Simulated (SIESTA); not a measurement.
# SnPt3 under changes of volume

One of the cells (16.320 Å³/atom); the others are scaled copies at fixed shape and fractional positions:

```
Pt Sn
1.0
     4.02649    0.00000    0.00000
     0.00000    4.02649    0.00000
     0.00000    0.00000    4.02649
Pt Sn
3 1
Direct
  0.50000 0.50000 0.00000
  0.50000 0.00000 0.50000
  0.00000 0.50000 0.50000
  0.00000 0.00000 0.00000
```

```yaml
Program: SIESTA 5.4.2
Functional: PBEsol
Potentials_or_basis: PseudoDojo 0.4 standard (PBEsol files)
Basis: DZP (energy shift 0.003 Ry; two zetas on semicore shells)
Grid_cutoff: 800 Ry
Energy_shift: 0.003 Ry
k_mesh: 7 × 7 × 7
Occupations: fermi-dirac, width 0.05 eV
Spin: no spin polarisation
```

| volume (Å³/atom) | energy over the lowest point (meV/atom) | pressure (GPa) |
| --- | --- | --- |
| 15.040 | ? | ? |
| 15.360 | 41.64 | 15.8 |
| 15.680 | 16.54 | 9.5 |
| 16.320 | 0.00 | -0.6 |
| 16.640 | 5.49 | -4.8 |
| 16.960 | 18.91 | -8.6 |

**Question.** What does the run at 15.040 Å³/atom give?

**Answer.** Energy over the lowest point 79.83 meV/atom; pressure 22.6 GPa.

Worked out: A Birch-Murnaghan fit of order 3 (a polynomial in V^(-2/3)) to the other rows has its minimum at 16.27 Å³/atom with B0 = V·E''(V) = 230 GPa and B' = 6.0. It gives 80.05 meV/atom at 15.040 Å³/atom, against the run's 79.83, and -dE/dV = 22.9 GPa, against 22.6.

Energies are extrapolated to zero smearing.

Caveats: short orbitals over semicore shells can move pressures by several GPa; the basis of atomic orbitals isn't converged, which shifts pressures, moduli and gaps.

Cost: 6 timed runs behind this (PBEsol single point; inputs of 4 atoms) needed 1.7 to 2.1 min of wall time each (median 1.9 min), on one thread of Arm Neoverse V2. Launch command of the longest: `siesta < SnPt3.fdf > SnPt3.out 2>&1`. The hosts were shared, so the times are rough.
